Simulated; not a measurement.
## ZrPbO₃ (Amm2), an elastic constant from a strain scan

Level of theory: DFT PBEsol, scalar-relativistic, plane waves, PAW. The runs took a 420 eV cutoff, a Γ-centred 6×6×6 mesh and Gaussian smearing (0.05 eV). Spin–orbit coupling is left out, which can shift energies with elements as heavy as these. No spin polarisation. Energies are free energies at this smearing, counted from the undisturbed cell; pressure is positive in compression.

Zero of the scan (relaxed at this level; it needn't be the usual structure):

```
CELL_PARAMETERS angstrom
4.11598 0.00000 0.00000
0.00000 2.93047 2.99744
0.00000 -2.93047 2.99744
ATOMIC_POSITIONS crystal
Zr 0.50000 0.49226 0.49226
Pb 0.00000 0.04978 0.04978
O 0.50000 0.43817 0.97068
O 0.50000 0.97068 0.43817
O 0.00000 0.44211 0.44211
```

The cell is strained by ε times the Voigt pattern (0, 0, 0, 0, 0, 1) (xx, yy, zz, yz, xz, xy; engineering shear) with fractional coordinates fixed. The cell holds 5 atoms in V0 = 72.31 Å³. The stress column is τ = (1/V0) dE/dε, got from the stress tensor σ (compression positive) at each point as −det(1 + εP) σ : P(1 + εP)⁻¹, with P the pattern as a tensor.

```
      ε  ΔE (meV/atom)  τ (GPa)
-0.0525          8.688   -3.668
-0.0450          6.373   -3.141
-0.0375          4.408   -2.616
-0.0300          2.809   -2.091
-0.0225          1.577   -1.568
-0.0150          0.701   -1.045
-0.0075          0.174   -0.522
 0.0000          0.000    0.000
 0.0075          0.174    0.522
 0.0150          0.701    1.045
 0.0225          1.577    1.568
 0.0300          2.809    2.091
 0.0375          4.408    2.616
 0.0450          6.373    3.141
 0.0525          8.688    3.668
 0.0600              ?        ?
```

Task: Which combination of elastic constants does this scan measure, and how large is it?

Result: For small ε, τ = τ0 + Kε with K = pᵀCp, which for this pattern is C66 in the Cartesian frame shown. The parabola through τ at ε = -0.0075, 0 and 0.0075 has slope K = 70 GPa at zero. The energies per cell, E = NΔE, of the same two points give K = 2[E(ε₊)/ε₊ − E(ε₋)/ε₋]/[(ε₊ − ε₋)V0] = 69 GPa, in agreement. These are clamped-ion values.

Task: Predict the withheld row at ε = 0.0600 from the harmonic law, and compare.

Result: ΔE = V0(τ0 ε + Kε²/2)/N = 11.311 meV/atom and τ = 4.18 GPa. The calculation gives 11.332 meV/atom and 4.20 GPa, a miss of 0.2 % of the harmonic energy, so the harmonic law still holds here.

Forces appear on the atoms along this scan, and letting them relax would lower the energy and soften the response.

Cost: 9 runs of about 1.6 core-minutes in all, on Arm Neoverse V2 (shared hosts).